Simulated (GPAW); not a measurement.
# Ge (Imma) in GPAW: further runs

Runs on Ge. Level: PBEsol. Tasks: relaxation of cell and atoms.

Everything below comes from runs of GPAW 26.7.0. Logs are shortened: lines on timing, memory, paths and dates and some standing lists are left out, and cuts for length are marked. The log counts tension as positive stress, the text compression.

### 1 The crystal as given

It takes space group Imma (No. 74, orthorhombic). Conventional cell: a = 4.992 Å, b = 5.302 Å, c = 2.874 Å, α = 90.00°, β = 90.00°, γ = 90.00°. Ge (site symmetry mm2) is surrounded by 6 Ge at 2.68 to 2.87 Å.

This isn't the form of Ge at room conditions, which is diamond.

### 2 Relaxation of cell and atoms, PBEsol, target pressure 10 GPa, at which the enthalpy is minimised

Contents of run.py:

```python
from ase import Atoms
from ase.filters import FrechetCellFilter
from ase.io import write
from ase.optimize import BFGS
from ase.units import GPa
from gpaw import GPAW, PW, setup_paths

setup_paths.insert(0, '.')

atoms = Atoms(['Ge', 'Ge'],
              cell=[[-2.495898, 2.650863, 1.436947],
                    [2.495898, -2.650863, 1.436947],
                    [2.495898, 2.650863, -1.436947]],
              scaled_positions=[[0.314057, 0.064057, 0.25],
                                [0.685943, 0.935943, 0.75]],
              pbc=True)

calc = GPAW(mode=PW(600),
            xc='PBEsol',
            kpts={'size': (8, 8, 8), 'gamma': True},
            occupations={'name': 'fermi-dirac', 'width': 0.05},
            nbands=11,
            convergence={'density': 1e-05, 'forces': 0.0001},
            maxiter=150,
            txt='gpaw.txt')
atoms.calc = calc
opt = BFGS(FrechetCellFilter(atoms, scalar_pressure=10 * GPa), trajectory='relax.traj', logfile='-')
done = opt.run(fmax=0.02, steps=60)
calc.write('gs.gpw')
write('result.traj', atoms)
print('Converged:', done)
print('Cell:', atoms.cell.cellpar().round(4))
print('Volume:', round(atoms.get_volume(), 4))
print(atoms.get_scaled_positions().round(5))
```

Potentials or basis: PAW data sets generated in the run's folder for this functional, pw.

Launch:

```
> gpaw-setup -f PBEsol Ge
> OMP_NUM_THREADS=1 python run.py
```

gpaw.txt:

```text
__  _  _
 | _ |_)|_||  |
 |__||  | ||/\| - 26.7.0

Input parameters:
  mode=PW(ecut=600.0),
  convergence={'density': 1e-05, 'forces': 0.0001},
  kpts=MonkhorstPack(size=(8, 8, 8), gamma=True),
  maxiter=150,
  nbands=11,
  occupations=Occupations(name='fermi-dirac', width=0.05),
  xc=XC(name='PBEsol')

Diagonalizing LCAO Hamiltonian
Converting LCAO to pw mode

             Ge

       Ge

Atoms  # Å, Bohr magnetons
|   | symbol |        x |        y |        z |    initial magnetic moments |
|---|--------|----------|----------|----------|-----------------------------|
| 0 |     Ge | 0.000000 | 1.325432 | 0.184093 | ( 0.0000,  0.0000,  0.0000) |
| 1 |     Ge | 2.495898 | 1.325432 | 1.252854 | ( 0.0000,  0.0000,  0.0000) |
[... 125 lines left out ...]
SCF iterations
|iter     | |      energy | eigst |  dens |force |
|---------|-|-------------|-------|-------|------|
|iter:   1| |   -9.537699 | -0.73 |       |      |
|iter:   2| |   -9.536501 | -3.11 | -1.19 |      |
|iter:   3| |   -9.521174 | -3.40 | -1.22 |      |
|iter:   4| |   -9.520258 | -4.23 | -1.76 |      |
|iter:   5| |   -9.520236c| -5.41 | -2.70 |      |
|iter:   6| |   -9.520236c| -7.18 | -3.87 |      |
|iter:   7| |   -9.520236c| -7.99c| -4.58 |      |
|iter:   8| |   -9.520236c| -9.16c| -5.28c|      |
|iter:   9| |   -9.520236c|-10.04c| -6.14c|-5.60c|

Converged in 9 steps
Energy contributions relative to reference atoms: (reference = -114111.519876)

Energy contributions:
  Kinetic:          14.469370
  Coulomb:         -12.918259
  Zero:             -0.007949
  External:          0.000000
  Xc:              -11.059572
  Entropy:          -0.007652
  Spinorbit:         0.000000
  ----------------------------
  Free energy:      -9.524062
  Extrapolated:     -9.520236
[... 6 lines left out ...]
|------------|---------------|-----------|
|          0 |        -5.538 |     2.000 |
|          1 |         3.745 |     2.000 |
|          2 |         5.218 |     2.000 |
|          3 |         5.668 |     2.000 |
|          4 |        10.973 |     0.000 |
|          5 |        14.531 |     0.000 |
|          6 |        14.750 |     0.000 |
|          7 |        15.468 |     0.000 |
|          8 |        15.805 |     0.000 |
|          9 |        18.127 |     0.000 |
|         10 |        20.027 |     0.000 |

No gap
No difference between direct/indirect transitions

Stress tensor  # eV/Ang^3
|        x |        y |        z |
|----------|----------|----------|
| 0.021045 | 0.000000 | 0.000000 |
| 0.000000 | 0.018907 | 0.000000 |
| 0.000000 | 0.000000 | 0.011505 |

Forces  # eV/Ang
|       x |        y |        z |
|---------|----------|----------|
| 0.00000 | -0.00000 |  0.01958 |  # Ge   0
| 0.00000 |  0.00000 | -0.01958 |  # Ge   1

Interpolating wave functions to new cell

             Ge

       Ge

Atoms  # Å, Bohr magnetons
|   | symbol |        x |        y |        z |    initial magnetic moments |
|---|--------|----------|----------|----------|-----------------------------|
| 0 |     Ge | 0.000000 | 1.310873 | 0.182531 | ( 0.0000,  0.0000,  0.0000) |
| 1 |     Ge | 2.467766 | 1.310873 | 1.240062 | ( 0.0000,  0.0000,  0.0000) |
[... 125 lines left out ...]
SCF iterations
|iter     | |      energy | eigst |  dens |force |
|---------|-|-------------|-------|-------|------|
|iter:   1| |   -9.559206 | -1.85 |       |      |
|iter:   2| |   -9.556294 | -4.57 | -1.58 |      |
|iter:   3| |   -9.533667 | -3.49 | -1.60 |      |
|iter:   4| |   -9.532290 | -4.22 | -2.26 |      |
|iter:   5| |   -9.532277c| -5.38 | -2.85 |      |
|iter:   6| |   -9.532277c| -7.46c| -4.04 |      |
|iter:   7| |   -9.532277c| -8.34c| -4.66 |      |
|iter:   8| |   -9.532277c| -8.89c| -5.54c|      |
|iter:   9| |   -9.532277c| -9.60c| -6.45c|-5.35c|

Converged in 9 steps
Energy contributions relative to reference atoms: (reference = -114111.519876)

Energy contributions:
  Kinetic:          17.812910
  Coulomb:         -15.584885
  Zero:             -0.008453
  External:          0.000000
  Xc:              -11.747931
  Entropy:          -0.007838
  Spinorbit:         0.000000
  ----------------------------
  Free energy:      -9.536196
  Extrapolated:     -9.532277
[... 22 lines left out ...]
Stress tensor  # eV/Ang^3
|         x |         y |         z |
|-----------|-----------|-----------|
|  0.006682 | -0.000000 |  0.000000 |
| -0.000000 |  0.003995 |  0.000000 |
|  0.000000 |  0.000000 | -0.003233 |

Forces  # eV/Ang
|       x |        y |        z |
|---------|----------|----------|
| 0.00000 | -0.00000 |  0.02351 |  # Ge   0
| 0.00000 |  0.00000 | -0.02351 |  # Ge   1

Interpolating wave functions to new cell

             Ge

       Ge

Atoms  # Å, Bohr magnetons
|   | symbol |        x |        y |        z |    initial magnetic moments |
|---|--------|----------|----------|----------|-----------------------------|
| 0 |     Ge | 0.000000 | 1.257400 | 0.177393 | ( 0.0000,  0.0000,  0.0000) |
[... 74 lines left out ...]
  Coulomb:         -25.531240
  Zero:             -0.010121
  External:          0.000000
  Xc:              -14.136394
  Entropy:          -0.004666
  Spinorbit:         0.000000
  ----------------------------
  Free energy:      -9.442221
  Extrapolated:     -9.439888
[... 22 lines left out ...]
Stress tensor  # eV/Ang^3
|         x |         y |         z |
|-----------|-----------|-----------|
| -0.056969 |  0.000000 | -0.000000 |
|  0.000000 | -0.058479 |  0.000000 |
| -0.000000 |  0.000000 | -0.066980 |

Forces  # eV/Ang
|       x |        y |        z |
|---------|----------|----------|
| 0.00000 |  0.00000 |  0.01114 |  # Ge   0
| 0.00000 | -0.00000 | -0.01114 |  # Ge   1

Interpolating wave functions to new cell

             Ge

       Ge

Atoms  # Å, Bohr magnetons
|   | symbol |        x |        y |        z |    initial magnetic moments |
|---|--------|----------|----------|----------|-----------------------------|
| 0 |     Ge | 0.000000 | 1.263964 | 0.178570 | ( 0.0000,  0.0000,  0.0000) |
| 1 |     Ge | 2.375415 | 1.263964 | 1.201319 | ( 0.0000,  0.0000,  0.0000) |
[... 125 lines left out ...]
SCF iterations
|iter     | |      energy | eigst |  dens |force |
|---------|-|-------------|-------|-------|------|
|iter:   1| |   -9.436394 | -4.07 |       |      |
|iter:   2| |   -9.436380 | -6.92 | -2.65 |      |
|iter:   3| |   -9.436273c| -5.79 | -2.67 |      |
|iter:   4| |   -9.436266c| -6.54 | -3.37 |      |
|iter:   5| |   -9.436266c| -7.76c| -4.07 |      |
|iter:   6| |   -9.436266c| -8.77c| -5.08c|      |
|iter:   7| |   -9.436266c| -9.62c| -5.68c|-4.51c|

Converged in 7 steps
Energy contributions relative to reference atoms: (reference = -114111.519876)

Energy contributions:
  Kinetic:          30.509529
  Coulomb:         -25.748649
  Zero:             -0.010130
  External:          0.000000
  Xc:              -14.184743
  Entropy:          -0.004543
  Spinorbit:         0.000000
  ----------------------------
  Free energy:      -9.438537
  Extrapolated:     -9.436266
[... 22 lines left out ...]
Stress tensor  # eV/Ang^3
|         x |         y |         z |
|-----------|-----------|-----------|
| -0.059032 |  0.000000 | -0.000000 |
|  0.000000 | -0.060430 |  0.000000 |
| -0.000000 |  0.000000 | -0.067434 |

Forces  # eV/Ang
|        x |        y |        z |
|----------|----------|----------|
|  0.00000 |  0.00000 |  0.00968 |  # Ge   0
| -0.00000 | -0.00000 | -0.00968 |  # Ge   1

Interpolating wave functions to new cell

             Ge

       Ge

Atoms  # Å, Bohr magnetons
|   | symbol |        x |        y |        z |    initial magnetic moments |
|---|--------|----------|----------|----------|-----------------------------|
| 0 |     Ge | 0.000000 | 1.262203 | 0.179315 | ( 0.0000,  0.0000,  0.0000) |
| 1 |     Ge | 2.370736 | 1.262203 | 1.202815 | ( 0.0000,  0.0000,  0.0000) |
[... 125 lines left out ...]
SCF iterations
|iter     | |      energy | eigst |  dens |force |
|---------|-|-------------|-------|-------|------|
|iter:   1| |   -9.433486 | -3.39 |       |      |
|iter:   2| |   -9.433439 | -6.46 | -2.32 |      |
|iter:   3| |   -9.433100c| -5.19 | -2.35 |      |
|iter:   4| |   -9.433084c| -6.21 | -3.07 |      |
|iter:   5| |   -9.433084c| -7.42c| -3.94 |      |
|iter:   6| |   -9.433084c| -8.34c| -4.78 |      |
|iter:   7| |   -9.433084c| -9.08c| -5.38c|      |
|iter:   8| |   -9.433084c| -9.56c| -6.16c|-5.11c|

Converged in 8 steps
Energy contributions relative to reference atoms: (reference = -114111.519876)

Energy contributions:
  Kinetic:          30.778806
  Coulomb:         -25.967613
  Zero:             -0.010153
  External:          0.000000
  Xc:              -14.231916
  Entropy:          -0.004416
  Spinorbit:         0.000000
  ----------------------------
  Free energy:      -9.435292
  Extrapolated:     -9.433084
[... 22 lines left out ...]
Stress tensor  # eV/Ang^3
|         x |         y |         z |
|-----------|-----------|-----------|
| -0.062277 | -0.000000 | -0.000000 |
| -0.000000 | -0.063396 |  0.000000 |
| -0.000000 |  0.000000 | -0.065572 |

Forces  # eV/Ang
|       x |        y |        z |
|---------|----------|----------|
| 0.00000 |  0.00000 |  0.00674 |  # Ge   0
| 0.00000 | -0.00000 | -0.00674 |  # Ge   1

Interpolating wave functions to new cell

             Ge

       Ge

Atoms  # Å, Bohr magnetons
|   | symbol |        x |        y |        z |    initial magnetic moments |
|---|--------|----------|----------|----------|-----------------------------|
| 0 |     Ge | 0.000000 | 1.262090 | 0.179815 | ( 0.0000,  0.0000,  0.0000) |
| 1 |     Ge | 2.369674 | 1.262090 | 1.204124 | ( 0.0000,  0.0000,  0.0000) |
[... 125 lines left out ...]
SCF iterations
|iter     | |      energy | eigst |  dens |force |
|---------|-|-------------|-------|-------|------|
|iter:   1| |   -9.434847 | -4.01 |       |      |
|iter:   2| |   -9.434836 | -7.17 | -2.64 |      |
|iter:   3| |   -9.434757c| -5.84 | -2.67 |      |
|iter:   4| |   -9.434753c| -6.90 | -3.41 |      |
|iter:   5| |   -9.434753c| -7.69c| -4.22 |      |
|iter:   6| |   -9.434753c| -8.38c| -5.10c|      |
|iter:   7| |   -9.434753c| -9.05c| -5.77c|-4.27c|

Converged in 7 steps
Energy contributions relative to reference atoms: (reference = -114111.519876)

Energy contributions:
  Kinetic:          30.687672
  Coulomb:         -25.895317
  Zero:             -0.010153
  External:          0.000000
  Xc:              -14.214729
  Entropy:          -0.004453
  Spinorbit:         0.000000
  ----------------------------
  Free energy:      -9.436980
  Extrapolated:     -9.434753
[... 22 lines left out ...]
Stress tensor  # eV/Ang^3
|         x |         y |         z |
|-----------|-----------|-----------|
| -0.062641 | -0.000000 | -0.000000 |
| -0.000000 | -0.063505 |  0.000000 |
| -0.000000 |  0.000000 | -0.063456 |

Forces  # eV/Ang
|        x |        y |        z |
|----------|----------|----------|
| -0.00000 |  0.00000 |  0.00574 |  # Ge   0
|  0.00000 | -0.00000 | -0.00574 |  # Ge   1

# Writing to gs.gpw (mode='')
```

Run time: 3.1 min. Hardware: 1 thread of Arm Neoverse V2, shared host; peak memory 0.28 GiB.

What came out:

- Free energy: -9.4370 eV
- Relaxed volume: 16.56 Å³/atom
- Relaxed cell: a = 3.729 Å, b = 3.729 Å, c = 3.729 Å, α = 101.08°, β = 94.78°, γ = 136.42°
- Space group after relaxing (to 0.05 Å): Imma (No. 74)
- Energy change on relaxing (the enthalpy is what falls): +42.7 meV/atom
- Ionic steps: 7
- Pressure after relaxing: 10.1 GPa
- Largest force after relaxing: 0.006 eV/Å
- Band gap on the k mesh: none (metal or under the smearing width)

Forces in eV/Å, atoms in the order of the input:
```
Ge   0.000  0.000  0.006
Ge   0.000  0.000 -0.006
```

The path:
| step | energy change (eV) | largest force (eV/Å) | pressure (GPa) | volume (Å³) |
| --- | --- | --- | --- | --- |
| 1 | 0.0000 | 0.0196 | -2.75 | 38.03 |
| 2 | -0.0120 | 0.0235 | -0.40 | 36.82 |
| 3 | 0.1228 | 0.0025 | 12.21 | 32.58 |
| 4 | 0.0803 | 0.0111 | 9.74 | 33.21 |
| 5 | 0.0840 | 0.0097 | 9.98 | 33.14 |
| 6 | 0.0872 | 0.0067 | 10.21 | 33.09 |
| 7 | 0.0855 | 0.0057 | 10.13 | 33.11 |

Final structure:
```
Ge
1.0
    -2.36967    2.52418    1.38394
     2.36967   -2.52418    1.38394
     2.36967    2.52418   -1.38394
Ge
2
Direct
  0.31497 0.06497 0.25000
  0.68503 0.93503 0.75000
```

Caveat: the real-space grid changes only in steps as the cell moves.

### 3 Relaxation of cell and atoms, PBEsol, target pressure 20 GPa, at which the enthalpy is minimised

run.py: that of step 2 with these lines changed.

```diff
@@ -26,3 +26,3 @@
 atoms.calc = calc
-opt = BFGS(FrechetCellFilter(atoms, scalar_pressure=10 * GPa), trajectory='relax.traj', logfile='-')
+opt = BFGS(FrechetCellFilter(atoms, scalar_pressure=20 * GPa), trajectory='relax.traj', logfile='-')
 done = opt.run(fmax=0.02, steps=60)
```

Potentials or basis: PAW data sets generated in the run's folder for this functional, pw.

Launch:

```
> gpaw-setup -f PBEsol Ge
> OMP_NUM_THREADS=1 python run.py
```

Wall time 3.2 min (1 thread of Arm Neoverse V2, shared host); peak memory 0.27 GiB.

The run converged. Its results:

| Item | Value |
| --- | --- |
| Free energy | -9.2387 eV |
| Relaxed volume | 15.48 Å³/atom |
| Relaxed cell | a = 3.648 Å, b = 3.648 Å, c = 3.648 Å, α = 101.01°, β = 94.78°, γ = 136.52° |
| Space group after relaxing (to 0.05 Å) | Imma (No. 74) |
| Energy change on relaxing (the enthalpy is what falls) | +141.5 meV/atom |
| Ionic steps | 8 |
| Pressure after relaxing | 20.0 GPa |
| Largest force after relaxing | 0.020 eV/Å |
| Band gap on the k mesh | none (metal or under the smearing width) |

Forces on the atoms (eV/Å):
```
Ge   0.000  0.000 -0.020
Ge   0.000  0.000  0.020
```

Stress tensor (GPa, compression positive):
```
20.00  0.00  0.00
 0.00 20.18  0.00
 0.00  0.00 19.94
```

Step by step:
```
step  energy change (eV)  largest force (eV/Å)  pressure (GPa)  volume (Å³)
   1              0.0000                0.0196           -2.75        38.03
   2             -0.0083                0.0261            1.69        35.89
   3              0.4401                0.0405           26.55        29.89
   4              0.2594                0.0163           18.92        31.17
   5              0.2823                0.0197           19.96        30.98
   6              0.2850                0.0201           20.10        30.95
   7              0.2849                0.0204           20.12        30.95
   8              0.2830                0.0204           20.04        30.97
```

Final structure:
```yaml
crystal:
  lattice:
    - [-2.32015, 2.46959, 1.35124]
    - [2.32015, -2.46959, 1.35125]
    - [2.32015, 2.46959, -1.35125]
  atoms:
    - { symbol: Ge, position: [0.31378, 0.06378, 0.25000] }
    - { symbol: Ge, position: [0.68622, 0.93622, 0.75000] }
```

Levels at points of the mesh, in eV from the Fermi level:
```tsv
k point	band 1	band 2	band 3	band 4	band 5	band 6	band 7
(0.00, 0.00, 0.00)	-15.03	-2.95	-2.85	-2.38	2.99	8.33	8.55
(0.00, 0.50, 0.50)	-8.83	-7.94	-1.86	-1.83	-1.22	1.13	4.01
(0.50, 0.00, 0.00)	-8.83	-7.94	-1.86	-1.83	-1.22	1.13	4.01
(0.50, 0.00, 0.50)	-8.87	-7.17	-2.92	-2.88	-2.37	2.64	4.81
(0.50, 0.50, 0.00)	-11.75	-11.75	0.65	0.65	3.05	3.05	7.77
(0.50, 0.50, 0.50)	-9.90	-8.73	-7.34	-7.00	4.82	7.43	13.43
```

Caveat: the real-space grid changes only in steps as the cell moves; the volume moved by over 15 % at a fixed basis, so the end points are rough.

### 4 Relaxation of cell and atoms, PBEsol, target pressure 30 GPa, at which the enthalpy is minimised

run.py: that of step 3 with these lines changed.

```diff
@@ -26,3 +26,3 @@
 atoms.calc = calc
-opt = BFGS(FrechetCellFilter(atoms, scalar_pressure=20 * GPa), trajectory='relax.traj', logfile='-')
+opt = BFGS(FrechetCellFilter(atoms, scalar_pressure=30 * GPa), trajectory='relax.traj', logfile='-')
 done = opt.run(fmax=0.02, steps=60)
```

Launch:

```
> gpaw-setup -f PBEsol Ge
> OMP_NUM_THREADS=1 python run.py
```

It took 5.2 min on 1 thread of Arm Neoverse V2, shared host; peak memory 0.27 GiB.

It converged, with:

```yaml
Free_energy: -8.9889 eV
Relaxed_volume: 14.68 Å³/atom
Relaxed_cell: a = 3.585 Å, b = 3.585 Å, c = 3.585 Å, α = 101.36°, β = 94.40°, γ = 136.58°
Space_group_after_relaxing_to_0.05_Å: Imma (No. 74)
Energy_change_on_relaxing_the_enthalpy_is_what_falls: +266.2 meV/atom
Ionic_steps: 14
Pressure_after_relaxing: 30.0 GPa
Band_gap_on_the_k_mesh: none (metal or under the smearing width)
```

Stress tensor (GPa, compression positive):
```
30.10  0.00  0.00
 0.00 29.82  0.00
 0.00  0.00 30.09
```

The path:
| step | energy change (eV) | largest force (eV/Å) | pressure (GPa) | volume (Å³) |
| --- | --- | --- | --- | --- |
| 1 | 0.0000 | 0.0196 | -2.75 | 38.03 |
| 2 | 0.0076 | 0.0265 | 4.03 | 34.99 |
| 3 | 0.8512 | 0.0788 | 41.76 | 27.94 |
| 4 | 0.4789 | 0.0395 | 28.06 | 29.66 |
| 5 | 0.5264 | 0.0443 | 29.91 | 29.40 |
| 6 | 0.5300 | 0.0444 | 30.06 | 29.38 |
| 7 | 0.5346 | 0.0440 | 30.26 | 29.35 |
| 8 | 0.5335 | 0.0428 | 30.23 | 29.36 |
| 9 | 0.5291 | 0.0393 | 30.06 | 29.38 |
| 10 | 0.5239 | 0.0325 | 29.84 | 29.40 |
| 11 | 0.5210 | 0.0210 | 29.66 | 29.42 |
| 12 | 0.5241 | 0.0101 | 29.72 | 29.40 |
| 13 | 0.5299 | 0.0039 | 29.91 | 29.36 |
| 14 | 0.5324 | 0.0018 | 30.00 | 29.35 |

Final structure:
```xyz
2
Lattice="-2.2717 2.4357 1.3261 2.2717 -2.4357 1.3261 2.2717 2.4357 -1.3261" Properties=species:S:1:pos:R:3 pbc="T T T"
Ge    0.0000    1.2179    0.1216
Ge    2.2717    1.2179    1.2046
```

Levels at points of the mesh, in eV from the Fermi level:
```
           k point  band 2  band 3  band 4  band 5  band 6  band 7
(0.00, 0.00, 0.00)   -3.15   -2.63   -2.51    2.86    8.58    8.94
(0.00, 0.50, 0.50)   -8.37   -1.88   -1.76   -1.02    0.71    4.34
(0.50, 0.00, 0.00)   -8.37   -1.88   -1.76   -1.02    0.71    4.34
(0.50, 0.00, 0.50)   -7.49   -3.14   -2.81   -2.59    2.63    5.05
(0.50, 0.50, 0.00)  -12.18    0.60    0.60    3.28    3.28    8.11
(0.50, 0.50, 0.50)   -8.84   -7.79   -7.38    4.83    8.09   14.10
```

Caveat: the real-space grid changes only in steps as the cell moves; the volume moved by over 15 % at a fixed basis, so the end points are rough.

### 5 Overview

| cell | target pressure | gap on the mesh (eV) | pressure (GPa) | largest force (eV/Å) |
| --- | --- | --- | --- | --- |
| relaxed to 10 GPa | 10 GPa | none | 10.1 | 0.01 |
| relaxed to 20 GPa | 20 GPa | none | 20.0 | 0.02 |
| relaxed to 30 GPa | 30 GPa | none | 30.0 | - |

Alike in all rows: task relaxation of cell and atoms; level PBEsol; potentials or basis PAW data sets generated in the run's folder for this functional, pw; no spin polarisation; k mesh 8 × 8 × 8; cutoff (eV) 600; smearing fermi-dirac 0.05 eV.

Caveats: the real-space grid changes only in steps as the cell moves; the volume moved by over 15 % at a fixed basis, so the end points are rough (some runs).

Total energies depend on the potentials used, so only differences within one code and one set of settings carry meaning.
